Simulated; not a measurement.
Wires are cut from relaxed bulk NbN (Fm-3m, 10.81 Å³/atom, gap on the mesh 0.00 eV); atoms and period are relaxed, and energies count from that bulk.

Method: DFT PBE, scalar-relativistic, plane waves, PAW.

Cutoff 420 eV, Gaussian smearing of 0.05 eV, energies at zero smearing, symmetry of each start kept, no spin polarisation.

```tsv
start	atoms	k mesh	excess energy (eV per host atom)	line energy (eV/Å)	period (Å)	gap on the mesh (eV)
[110] wire, 16 host atoms a period	16	1×1×17	0.708	3.625	3.125	0
[110] wire, 24 host atoms a period	24	1×1×17	0.464	3.585	3.107	0
```

Each run keeps its start's symmetry and one magnetic start, so lower states can exist.

Cost: 2 runs of about 32 core-minutes in all, on Intel Xeon 6975P-C (Granite Rapids) (shared hosts).